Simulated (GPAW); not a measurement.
# AgBr (Fm-3m) in GPAW: further runs

Aim: see how the results for AgBr move with the level of theory and the settings. Levels: PBEsol+D3(BJ), PBEsol+D4, RPBE+D3(BJ), RPBE+D4. Tasks: relaxation of cell and atoms.

All numbers are computed with GPAW 26.7.0; they aren't measurements. Logs are shortened: lines on timing, memory, paths and dates and some standing lists are left out, and cuts for length are marked. The log counts tension as positive stress, the text compression.

### 1 The crystal as given

The structure is cubic, space group Fm-3m (No. 225). The conventional cell has a = 5.740 Å, b = 5.740 Å, c = 5.740 Å, α = 90.00°, β = 90.00°, γ = 90.00°. Around Ag (site symmetry m-3m) lie 6 Br at 2.87 Å. Around Br (site symmetry m-3m) lie 6 Ag at 2.87 Å.

### 2 Relaxation of cell and atoms, PBEsol+D3(BJ), target pressure 2 GPa, at which the enthalpy is minimised

File run.py:

```python
from ase.calculators.mixing import SumCalculator
from ase.filters import FrechetCellFilter
from ase.io import read, write
from ase.optimize import FIRE
from ase.units import GPa
from dftd3.ase import DFTD3
from gpaw import GPAW, PW, setup_paths

setup_paths.insert(0, '.')

atoms = read('AgBr.xyz')

calc = GPAW(mode=PW(600),
            xc='PBEsol',
            kpts={'size': (8, 8, 8), 'gamma': True},
            occupations={'name': 'fermi-dirac', 'width': 0.05},
            nbands=23,
            convergence={'density': 1e-05, 'forces': 0.0001},
            maxiter=150,
            txt='gpaw.txt')
atoms.calc = SumCalculator([calc, DFTD3(method='pbesol', damping='d3bj')])
opt = FIRE(FrechetCellFilter(atoms, scalar_pressure=2 * GPa), trajectory='relax.traj', logfile='-')
done = opt.run(fmax=0.05, steps=40)
calc.write('gs.gpw')
write('result.traj', atoms)
print('Converged:', done)
print('Cell:', atoms.cell.cellpar().round(4))
print('Volume:', round(atoms.get_volume(), 4))
print(atoms.get_scaled_positions().round(5))
```

File AgBr.xyz:

```xyz
2
Lattice="0.0000000000 2.8701500000 2.8701500000 2.8701500000 0.0000000000 2.8701500000 2.8701500000 2.8701500000 0.0000000000" Properties=species:S:1:pos:R:3 pbc="T T T"
Ag     0.0000000000      0.0000000000      0.0000000000
Br     2.8701500000      2.8701500000      2.8701500000
```

Potentials or basis: PAW data sets generated in the run's folder for this functional, pw.

On the command line:

```bash
$ gpaw-setup -f PBEsol Ag Br
$ OMP_NUM_THREADS=1 python run.py
```

gpaw.txt:

```text
__  _  _
 | _ |_)|_||  |
 |__||  | ||/\| - 26.7.0

Input parameters:
  mode=PW(ecut=600.0),
  convergence={'density': 1e-05, 'forces': 0.0001},
  kpts=MonkhorstPack(size=(8, 8, 8), gamma=True),
  maxiter=150,
  nbands=23,
  occupations=Occupations(name='fermi-dirac', width=0.05),
  xc=XC(name='PBEsol')

Diagonalizing LCAO Hamiltonian
Converting LCAO to pw mode

                Br

       Ag

Atoms  # Å, Bohr magnetons
|   | symbol |        x |        y |        z |    initial magnetic moments |
|---|--------|----------|----------|----------|-----------------------------|
| 0 |     Ag | 0.000000 | 0.000000 | 0.000000 | ( 0.0000,  0.0000,  0.0000) |
| 1 |     Br | 2.870150 | 2.870150 | 2.870150 | ( 0.0000,  0.0000,  0.0000) |

Unit cell  # Å
| periodic |        x |        y |        z |  lengths |    angles |
|----------|----------|----------|----------|----------|-----------|
|      yes | 0.000000 | 2.870150 | 2.870150 | 4.059005 | 60.000000 |
|      yes | 2.870150 | 0.000000 | 2.870150 | 4.059005 | 60.000000 |
|      yes | 2.870150 | 2.870150 | 0.000000 | 4.059005 | 60.000000 |

Number of symmetries: 48
Symmetry operations  # r_c * U_cc + t_c -> r_c
|    | kind |            matrix            |
|----|------|------------------------------|
|  0 |  σ   |  1, 0, 0,  1, 0,-1,  1,-1, 0 |
|  1 |  C2  |  1, 0, 0,  1,-1, 0,  1, 0,-1 |
|  2 |  E   |  1, 0, 0,  0, 1, 0,  0, 0, 1 |
|  3 |  σ   |  1, 0, 0,  0, 0, 1,  0, 1, 0 |
|  4 |  C4  |  1, 0,-1,  1, 0, 0,  1,-1, 0 |
|  5 |  S6  |  1, 0,-1,  1,-1, 0,  1, 0, 0 |
|  6 |  σ   |  1, 0,-1,  0, 1,-1,  0, 0,-1 |
|  7 |  C3  |  1, 0,-1,  0, 0,-1,  0, 1,-1 |
|  8 |  S6  |  1,-1, 0,  1, 0, 0,  1, 0,-1 |
[... 252 lines left out ...]
       Ag

Atoms  # Å, Bohr magnetons
|   | symbol |         x |         y |         z |    initial magnetic moments |
|---|--------|-----------|-----------|-----------|-----------------------------|
| 0 |     Ag | -0.000000 | -0.000000 | -0.000000 | ( 0.0000,  0.0000,  0.0000) |
| 1 |     Br |  2.858276 |  2.858276 |  2.858276 | ( 0.0000,  0.0000,  0.0000) |

Unit cell  # Å
| periodic |        x |        y |         z |  lengths |    angles |
|----------|----------|----------|-----------|----------|-----------|
|      yes | 0.000000 | 2.858276 |  2.858276 | 4.042213 | 60.000000 |
|      yes | 2.858276 | 0.000000 |  2.858276 | 4.042213 | 60.000000 |
|      yes | 2.858276 | 2.858276 | -0.000000 | 4.042213 | 60.000000 |
[... 267 lines left out ...]
       Ag

Atoms  # Å, Bohr magnetons
|   | symbol |         x |         y |         z |    initial magnetic moments |
|---|--------|-----------|-----------|-----------|-----------------------------|
| 0 |     Ag | -0.000000 | -0.000000 | -0.000000 | ( 0.0000,  0.0000,  0.0000) |
| 1 |     Br |  2.835881 |  2.835881 |  2.835881 | ( 0.0000,  0.0000,  0.0000) |

Unit cell  # Å
| periodic |        x |        y |         z |  lengths |    angles |
|----------|----------|----------|-----------|----------|-----------|
|      yes | 0.000000 | 2.835881 |  2.835881 | 4.010541 | 60.000000 |
|      yes | 2.835881 | 0.000000 |  2.835881 | 4.010541 | 60.000000 |
|      yes | 2.835881 | 2.835881 | -0.000000 | 4.010541 | 60.000000 |
[... 187 lines left out ...]
SCF iterations
|iter     | |      energy | eigst |  dens |force |
|---------|-|-------------|-------|-------|------|
|iter:   1| |   -5.835754 | -1.90 |       |      |
|iter:   2| |   -5.826119 | -4.30 | -1.74 |      |
|iter:   3| |   -5.789835 | -3.41 | -1.79 |      |
|iter:   4| |   -5.789533 | -4.82 | -2.62 |      |
|iter:   5| |   -5.789579c| -5.32 | -3.03 |      |
|iter:   6| |   -5.789580c| -6.28 | -3.57 |      |
|iter:   7| |   -5.789581c| -8.15c| -4.31 |      |
|iter:   8| |   -5.789581c| -8.51c| -4.65 |      |
|iter:   9| |   -5.789581c| -9.71c| -5.59c|      |
|iter:  10| |   -5.789581c|-10.05c| -5.99c|-24.14c|

Converged in 10 steps
Energy contributions relative to reference atoms: (reference = -215384.324141)

Energy contributions:
  Kinetic:           9.759095
  Coulomb:          -9.377694
  Zero:              0.044290
  External:          0.000000
  Xc:               -6.215232
  Entropy:          -0.000080
  Spinorbit:         0.000000
  ----------------------------
  Free energy:      -5.789621
  Extrapolated:     -5.789581
[... 52 lines left out ...]
       Ag

Atoms  # Å, Bohr magnetons
|   | symbol |         x |         y |        z |    initial magnetic moments |
|---|--------|-----------|-----------|----------|-----------------------------|
| 0 |     Ag | -0.000000 | -0.000000 | 0.000000 | ( 0.0000,  0.0000,  0.0000) |
| 1 |     Br |  2.805616 |  2.805616 | 2.805616 | ( 0.0000,  0.0000,  0.0000) |

Unit cell  # Å
| periodic |         x |         y |        z |  lengths |    angles |
|----------|-----------|-----------|----------|----------|-----------|
|      yes | -0.000000 |  2.805616 | 2.805616 | 3.967741 | 60.000000 |
|      yes |  2.805616 | -0.000000 | 2.805616 | 3.967741 | 60.000000 |
|      yes |  2.805616 |  2.805616 | 0.000000 | 3.967741 | 60.000000 |

Number of symmetries: 48
Symmetry operations  # r_c * U_cc + t_c -> r_c
|    | kind |            matrix            |
|----|------|------------------------------|
|  0 |  σ   |  1, 0, 0,  1, 0,-1,  1,-1, 0 |
|  1 |  C2  |  1, 0, 0,  1,-1, 0,  1, 0,-1 |
|  2 |  E   |  1, 0, 0,  0, 1, 0,  0, 0, 1 |
|  3 |  σ   |  1, 0, 0,  0, 0, 1,  0, 1, 0 |
|  4 |  C4  |  1, 0,-1,  1, 0, 0,  1,-1, 0 |
|  5 |  S6  |  1, 0,-1,  1,-1, 0,  1, 0, 0 |
|  6 |  σ   |  1, 0,-1,  0, 1,-1,  0, 0,-1 |
|  7 |  C3  |  1, 0,-1,  0, 0,-1,  0, 1,-1 |
|  8 |  S6  |  1,-1, 0,  1, 0, 0,  1, 0,-1 |
[... 236 lines left out ...]
Stress tensor  # eV/Ang^3
|         x |         y |         z |
|-----------|-----------|-----------|
| -0.013795 |  0.000000 |  0.000000 |
|  0.000000 | -0.013795 |  0.000000 |
|  0.000000 |  0.000000 | -0.013795 |

Forces  # eV/Ang
|       x |        y |        z |
|---------|----------|----------|
| 0.00000 |  0.00000 | -0.00000 |  # Ag   0
| 0.00000 | -0.00000 |  0.00000 |  # Br   1

Interpolating wave functions to new cell

                Br

       Ag

Atoms  # Å, Bohr magnetons
|   | symbol |         x |         y |        z |    initial magnetic moments |
|---|--------|-----------|-----------|----------|-----------------------------|
| 0 |     Ag | -0.000000 | -0.000000 | 0.000000 | ( 0.0000,  0.0000,  0.0000) |
| 1 |     Br |  2.771292 |  2.771292 | 2.771292 | ( 0.0000,  0.0000,  0.0000) |

Unit cell  # Å
| periodic |        x |        y |         z |  lengths |    angles |
|----------|----------|----------|-----------|----------|-----------|
|      yes | 0.000000 | 2.771292 |  2.771292 | 3.919199 | 60.000000 |
|      yes | 2.771292 | 0.000000 |  2.771292 | 3.919199 | 60.000000 |
|      yes | 2.771292 | 2.771292 | -0.000000 | 3.919199 | 60.000000 |
[... 250 lines left out ...]
Stress tensor  # eV/Ang^3
|         x |         y |         z |
|-----------|-----------|-----------|
| -0.029978 | -0.000000 | -0.000000 |
| -0.000000 | -0.029978 |  0.000000 |
| -0.000000 |  0.000000 | -0.029978 |

Forces  # eV/Ang
|        x |       y |        z |
|----------|---------|----------|
| -0.00000 | 0.00000 | -0.00000 |  # Ag   0
|  0.00000 | 0.00000 |  0.00000 |  # Br   1

# Writing to gs.gpw (mode='')
```

Wall time 1.8 min (1 thread of Arm Neoverse V1, shared host); peak memory 0.23 GiB.

What came out:

```yaml
Free_energy: -6.4524 eV
Relaxed_volume: 21.28 Å³/atom
Relaxed_cell: a = 3.919 Å, b = 3.919 Å, c = 3.919 Å, α = 60.00°, β = 60.00°, γ = 60.00°
Space_group_after_relaxing_to_0.05_Å: Fm-3m (No. 225)
Energy_change_on_relaxing_the_enthalpy_is_what_falls: -15.8 meV/atom
Ionic_steps: 5
Pressure_after_relaxing: 2.1 GPa
Band_gap_on_the_k_mesh: 0.49 eV, indirect (least direct gap 2.87 eV)
Dispersion_energy_per_atom: -0.354 eV
```

The path:
| step | energy change (eV) | largest force (eV/Å) | pressure (GPa) | volume (Å³) |
| --- | --- | --- | --- | --- |
| 1 | 0.0000 | 0.0000 | -3.62 | 47.29 |
| 2 | -0.0122 | 0.0000 | -3.11 | 46.70 |
| 3 | -0.0297 | 0.0000 | -2.02 | 45.61 |
| 4 | -0.0403 | 0.0000 | -0.29 | 44.17 |
| 5 | -0.0317 | 0.0000 | 2.10 | 42.57 |

Final structure:
```
Ag Br
1.0
     0.00000    2.77129    2.77129
     2.77129    0.00000    2.77129
     2.77129    2.77129    0.00000
Ag Br
1 1
Direct
  0.00000 0.00000 0.00000
  0.50000 0.50000 0.50000
```

Levels at points of the mesh, in eV from the valence-band top:
| k point | band 8 | band 9 | band 10 | band 11 | band 12 | band 13 | band 14 | band 15 | band 16 | band 17 |
| --- | --- | --- | --- | --- | --- | --- | --- | --- | --- | --- |
| (0.00, 0.00, 0.00) | -3.33 | -3.33 | -2.38 | -2.38 | -2.38 | 0.49 | 9.79 | 9.79 | 9.79 | 10.67 |
| (0.50, 0.50, 0.00) | -3.47 | -3.12 | -2.79 | -2.79 | -2.60 | 1.20 | 6.72 | 9.33 | 11.46 | 11.46 |
| (0.50, 0.50, 0.50) | -2.93 | -2.93 | -2.53 | 0.00 | 0.00 | 3.20 | 6.38 | 6.38 | 7.16 | 12.30 |

Caveat: the real-space grid changes only in steps as the cell moves.

### 3 Relaxation of cell and atoms, PBEsol+D4, target pressure -1 GPa, at which the enthalpy is minimised

Edit run.py of step 2 so:

```diff
@@ -5,3 +5,3 @@
 from ase.units import GPa
-from dftd3.ase import DFTD3
+from dftd4.ase import DFTD4
 from gpaw import GPAW, PW, setup_paths
@@ -20,4 +20,4 @@
             txt='gpaw.txt')
-atoms.calc = SumCalculator([calc, DFTD3(method='pbesol', damping='d3bj')])
-opt = FIRE(FrechetCellFilter(atoms, scalar_pressure=2 * GPa), trajectory='relax.traj', logfile='-')
+atoms.calc = SumCalculator([calc, DFTD4(method='pbesol')])
+opt = FIRE(FrechetCellFilter(atoms, scalar_pressure=-1 * GPa), trajectory='relax.traj', logfile='-')
 done = opt.run(fmax=0.05, steps=40)
```

AgBr.xyz is that of step 2.

Potentials or basis: PAW data sets generated in the run's folder for this functional, pw.

On the command line:

```bash
$ gpaw-setup -f PBEsol Ag Br
$ OMP_NUM_THREADS=1 python run.py
```

gpaw.txt:

```text
__  _  _
 | _ |_)|_||  |
 |__||  | ||/\| - 26.7.0

Input parameters:
  mode=PW(ecut=600.0),
  convergence={'density': 1e-05, 'forces': 0.0001},
  kpts=MonkhorstPack(size=(8, 8, 8), gamma=True),
  maxiter=150,
  nbands=23,
  occupations=Occupations(name='fermi-dirac', width=0.05),
  xc=XC(name='PBEsol')

Diagonalizing LCAO Hamiltonian
Converting LCAO to pw mode

                Br

       Ag

Atoms  # Å, Bohr magnetons
|   | symbol |        x |        y |        z |    initial magnetic moments |
|---|--------|----------|----------|----------|-----------------------------|
| 0 |     Ag | 0.000000 | 0.000000 | 0.000000 | ( 0.0000,  0.0000,  0.0000) |
| 1 |     Br | 2.870150 | 2.870150 | 2.870150 | ( 0.0000,  0.0000,  0.0000) |

Unit cell  # Å
| periodic |        x |        y |        z |  lengths |    angles |
|----------|----------|----------|----------|----------|-----------|
|      yes | 0.000000 | 2.870150 | 2.870150 | 4.059005 | 60.000000 |
|      yes | 2.870150 | 0.000000 | 2.870150 | 4.059005 | 60.000000 |
|      yes | 2.870150 | 2.870150 | 0.000000 | 4.059005 | 60.000000 |

Number of symmetries: 48
Symmetry operations  # r_c * U_cc + t_c -> r_c
|    | kind |            matrix            |
|----|------|------------------------------|
|  0 |  σ   |  1, 0, 0,  1, 0,-1,  1,-1, 0 |
|  1 |  C2  |  1, 0, 0,  1,-1, 0,  1, 0,-1 |
|  2 |  E   |  1, 0, 0,  0, 1, 0,  0, 0, 1 |
|  3 |  σ   |  1, 0, 0,  0, 0, 1,  0, 1, 0 |
|  4 |  C4  |  1, 0,-1,  1, 0, 0,  1,-1, 0 |
|  5 |  S6  |  1, 0,-1,  1,-1, 0,  1, 0, 0 |
|  6 |  σ   |  1, 0,-1,  0, 1,-1,  0, 0,-1 |
|  7 |  C3  |  1, 0,-1,  0, 0,-1,  0, 1,-1 |
|  8 |  S6  |  1,-1, 0,  1, 0, 0,  1, 0,-1 |
|  9 |  C4  |  1,-1, 0,  1, 0,-1,  1, 0, 0 |
| 10 |  C3  |  1,-1, 0,  0,-1, 1,  0,-1, 0 |
| 11 |  σ   |  1,-1, 0,  0,-1, 0,  0,-1, 1 |
| 12 |  σ   |  0, 1, 0,  1, 0, 0,  0, 0, 1 |
| 13 |  C4  |  0, 1, 0,  0, 1,-1, -1, 1, 0 |
| 14 |  C3  |  0, 1, 0,  0, 0, 1,  1, 0, 0 |
| 15 |  S6  |  0, 1, 0, -1, 1, 0,  0, 1,-1 |
| 16 |  C2  |  0, 1,-1,  1, 0,-1,  0, 0,-1 |
| 17 |  σ   |  0, 1,-1,  0, 1, 0, -1, 1, 0 |
| 18 |  S4  |  0, 1,-1,  0, 0,-1,  1, 0,-1 |
| 19 |  C4  |  0, 1,-1, -1, 1, 0,  0, 1, 0 |
| 20 |  C3  |  0, 0, 1,  1, 0, 0,  0, 1, 0 |
| 21 |  σ   |  0, 0, 1,  0, 1, 0,  1, 0, 0 |
| 22 |  S6  |  0, 0, 1,  0,-1, 1, -1, 0, 1 |
| 23 |  C4  |  0, 0, 1, -1, 0, 1,  0,-1, 1 |
[... 230 lines left out ...]
| -0.00000 | -0.00000 | -0.00000 |  # Ag   0
|  0.00000 | -0.00000 | -0.00000 |  # Br   1

Diagonalizing LCAO Hamiltonian
Converting LCAO to pw mode

                Br

       Ag

Atoms  # Å, Bohr magnetons
|   | symbol |         x |        y |        z |    initial magnetic moments |
|---|--------|-----------|----------|----------|-----------------------------|
| 0 |     Ag | -0.000000 | 0.000000 | 0.000000 | ( 0.0000,  0.0000,  0.0000) |
| 1 |     Br |  2.866310 | 2.866310 | 2.866310 | ( 0.0000,  0.0000,  0.0000) |

Unit cell  # Å
| periodic |         x |         y |         z |  lengths |    angles |
|----------|-----------|-----------|-----------|----------|-----------|
|      yes | -0.000000 |  2.866310 |  2.866310 | 4.053575 | 60.000000 |
|      yes |  2.866310 | -0.000000 |  2.866310 | 4.053575 | 60.000000 |
|      yes |  2.866310 |  2.866310 | -0.000000 | 4.053575 | 60.000000 |

Number of symmetries: 12
Symmetry operations  # r_c * U_cc + t_c -> r_c
|    | kind |            matrix            |
|----|------|------------------------------|
|  0 |  E   |  1, 0, 0,  0, 1, 0,  0, 0, 1 |
|  1 |  σ   |  1, 0, 0,  0, 0, 1,  0, 1, 0 |
|  2 |  σ   |  0, 1, 0,  1, 0, 0,  0, 0, 1 |
|  3 |  C3  |  0, 1, 0,  0, 0, 1,  1, 0, 0 |
|  4 |  C3  |  0, 0, 1,  1, 0, 0,  0, 1, 0 |
|  5 |  σ   |  0, 0, 1,  0, 1, 0,  1, 0, 0 |
|  6 |  C2  |  0, 0,-1,  0,-1, 0, -1, 0, 0 |
|  7 |  S6  |  0, 0,-1, -1, 0, 0,  0,-1, 0 |
|  8 |  S6  |  0,-1, 0,  0, 0,-1, -1, 0, 0 |
[... 199 lines left out ...]
Stress tensor  # eV/Ang^3
|         x |         y |         z |
|-----------|-----------|-----------|
|  0.007917 | -0.000000 | -0.000000 |
| -0.000000 |  0.007917 | -0.000000 |
| -0.000000 | -0.000000 |  0.007917 |

Forces  # eV/Ang
|        x |       y |       z |
|----------|---------|---------|
| -0.00000 | 0.00000 | 0.00000 |  # Ag   0
|  0.00000 | 0.00000 | 0.00000 |  # Br   1

Interpolating wave functions to new cell

                Br
[... 228 lines left out ...]
Stress tensor  # eV/Ang^3
|         x |         y |         z |
|-----------|-----------|-----------|
|  0.005711 | -0.000000 | -0.000000 |
| -0.000000 |  0.005711 | -0.000000 |
| -0.000000 | -0.000000 |  0.005711 |

Forces  # eV/Ang
|        x |       y |        z |
|----------|---------|----------|
|  0.00000 | 0.00000 |  0.00000 |  # Ag   0
| -0.00000 | 0.00000 | -0.00000 |  # Br   1

Interpolating wave functions to new cell

                Br
[... 228 lines left out ...]
Stress tensor  # eV/Ang^3
|         x |         y |         z |
|-----------|-----------|-----------|
|  0.002519 | -0.000000 | -0.000000 |
| -0.000000 |  0.002519 | -0.000000 |
| -0.000000 | -0.000000 |  0.002519 |

Forces  # eV/Ang
|        x |        y |        z |
|----------|----------|----------|
| -0.00000 | -0.00000 | -0.00000 |  # Ag   0
|  0.00000 |  0.00000 |  0.00000 |  # Br   1

Interpolating wave functions to new cell

                Br
[... 229 lines left out ...]
Stress tensor  # eV/Ang^3
|         x |         y |         z |
|-----------|-----------|-----------|
| -0.001460 | -0.000000 | -0.000000 |
| -0.000000 | -0.001460 | -0.000000 |
| -0.000000 | -0.000000 | -0.001460 |

Forces  # eV/Ang
|        x |        y |       z |
|----------|----------|---------|
| -0.00000 |  0.00000 | 0.00000 |  # Ag   0
|  0.00000 | -0.00000 | 0.00000 |  # Br   1

# Writing to gs.gpw (mode='')
```

stdout:

```text
Step          Energy          fmax
FIRE:    0       -6.504533        0.267727
FIRE:    1       -6.506566        0.241813
FIRE:    2       -6.509858        0.191433
FIRE:    3       -6.513097        0.119793
FIRE:    4       -6.514957        0.032394
Converged: True
Cell: [ 4.0126  4.0126  4.0126 60.     60.     60.    ]
Volume: 45.6843
[[0.  0.  0. ]
 [0.5 0.5 0.5]]
```

Run time: 3.2 min. Hardware: 1 thread of Arm Neoverse V1, shared host; peak memory 0.34 GiB.

Results:

| Quantity | Value |
| --- | --- |
| Free energy | -6.2299 eV |
| Relaxed volume | 22.84 Å³/atom |
| Relaxed cell | a = 4.013 Å, b = 4.013 Å, c = 4.013 Å, α = 60.00°, β = 60.00°, γ = 60.00° |
| Space group after relaxing (to 0.05 Å) | Fm-3m (No. 225) |
| Energy change on relaxing (the enthalpy is what falls) | -10.2 meV/atom |
| Ionic steps | 5 |
| Pressure after relaxing | -1.2 GPa |
| Band gap on the k mesh | 0.48 eV, indirect (least direct gap 2.59 eV) |
| Dispersion energy per atom | -0.220 eV |

Step by step:
```tsv
step	energy change (eV)	largest force (eV/Å)	pressure (GPa)	volume (Å³)
1	0.0000	0.0000	-2.81	47.29
2	-0.0032	0.0000	-2.65	47.10
3	-0.0087	0.0000	-2.31	46.74
4	-0.0150	0.0000	-1.83	46.25
5	-0.0204	0.0000	-1.23	45.68
```

Final structure:
```
CELL_PARAMETERS angstrom
0.00000 2.83735 2.83735
2.83735 0.00000 2.83735
2.83735 2.83735 0.00000
ATOMIC_POSITIONS crystal
Ag 0.00000 0.00000 0.00000
Br 0.50000 0.50000 0.50000
```

Levels at points of the mesh, in eV from the valence-band top:
| k point | band 10 | band 11 | band 12 | band 13 | band 14 | band 15 |
| --- | --- | --- | --- | --- | --- | --- |
| (0.00, 0.00, 0.00) | -2.10 | -2.10 | -2.10 | 0.48 | 9.81 | 9.81 |
| (0.50, 0.00, 0.00) | -2.27 | 0.00 | 0.00 | 3.43 | 6.55 | 6.55 |
| (0.50, 0.50, 0.00) | -2.52 | -2.52 | -2.39 | 1.38 | 6.85 | 9.03 |
| (0.50, 0.50, 0.50) | -2.27 | 0.00 | 0.00 | 3.43 | 6.55 | 6.55 |

Caveat: the real-space grid changes only in steps as the cell moves. A k mesh can miss the band edges.

(Part 1 of 2 ends here.)
